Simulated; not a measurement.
**TePd: the effect of functional**

The system is TePd.

```
Te Pd
1.0
     4.17960    0.00000    0.00000
    -2.08980    3.61964    0.00000
     0.00000    0.00000    5.70946
Te Pd
2 2
Direct
  0.66667 0.33333 0.75000
  0.33333 0.66667 0.25000
  0.00000 0.00000 0.50000
  0.00000 0.00000 0.00000
```

The cell isn't the ideal one: volume scaled by 1.02.

Alike in all runs:

| Property | Result |
| --- | --- |
| Program | unnamed code |
| Task | single point |
| Potentials or basis | built-in PAW |
| k mesh | 7 × 7 × 5 |
| Occupations | fermi-dirac, width 0.05 eV |
| Spin | no spin polarisation |

**Question.** One run gave: pressure 0.8 GPa. Which functional did it use?
A. r2SCAN
B. PBEsol
C. LDA

**Answer.** A.

```tsv
functional	cutoff	pressure (GPa)
LDA	420 eV (not typed: the program's choice for these potentials)	-5.4
PBEsol	420 eV (not typed: the program's choice for these potentials)	-2.8
r2SCAN	500 eV (not typed: the program's choice for these potentials)	0.8
```

Caveats: the PAW data sets come from PBE, with cores solved anew for the run's functional, which leaves a small shift of forces and pressure.

Wall-clock times with 4 atoms in the input: LDA single point, 3.8 s; PBEsol single point, 3.8 s; r2SCAN single point, 8.5 s. They ran on one thread of Intel Xeon at 2.3 GHz. Each time covers all that its run computed. The hosts were shared, so the times are rough. The program was a development build.
